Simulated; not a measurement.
The system is CaNi3.

```xyz
12
Lattice="2.4886 1.4368 7.9971 -2.4886 1.4368 7.9971 0.0000 -2.8736 7.9971" Properties=species:S:1:pos:R:3 pbc="T T T"
Ni    0.0000    0.0000   11.9956
Ni    0.0000    0.0000    7.9779
Ni    0.0000    0.0000   16.0133
Ni    1.2382   -0.7149    9.9408
Ni    0.0000    1.4297    9.9408
Ni   -1.2382   -0.7149    9.9408
Ni   -1.2382    0.7149   14.0504
Ni    0.0000   -1.4297   14.0504
Ni    1.2382    0.7149   14.0504
Ca    0.0000    0.0000    0.0000
Ca    0.0000    0.0000    3.3661
Ca    0.0000    0.0000   20.6251
```

The cell is a database's computed one.

Base run:

```yaml
Program: an electronic-structure code
Functional: PBE
Potentials_or_basis: built-in PAW
Cutoff: 350 eV
Density_cutoff: 1400 eV
k_mesh: 6 × 6 × 6
Occupations: fermi-dirac, width 0.05 eV
Spin: collinear spin, ferromagnetic start
Starting_moments: "[1.0, 1.0, 1.0, 1.0, 1.0, 1.0, 1.0, 1.0, 1.0, 0.0, 0.0, 0.0] μB"
```

Its results: band gap on the k mesh none (metal or under the smearing width); pressure 2.8 GPa; net moment 2.35 μB per cell; site moments Ni +0.18, +0.36, +0.30; Ca -0.02, -0.03 μB; largest force 0.025 eV/Å.

Q: The run is repeated on the same cell with these changes: functional from PBE to rPW86-PBE; cutoff from 350 eV to 420 eV (not typed: the program's choice for these potentials). What comes out?

A: Band gap on the k mesh none (metal or under the smearing width); pressure 7.1 GPa; net moment 2.22 μB per cell; site moments Ni +0.17, +0.34, +0.29; Ca -0.02, -0.03 μB; largest force 0.121 eV/Å.

Caveats: the cutoff lies under the one recommended for these potentials (some runs); the PAW data sets come from PBE, with cores solved anew for the run's functional, which leaves a small shift of forces and pressure (some runs).

Wall time of the runs with 12 atoms in the input: PBE single point, 78 s; rPW86-PBE band structure, 2.8 min. They ran on 2 threads of Arm Neoverse V1. Launch command: `dft run input.yaml --threads 2 --pin off --max-ram 5120MiB --backend cpu --events-out ev --progress --plain --runs-dir out`. Each time covers all that its run computed. The hosts were shared, and the program was a development build.
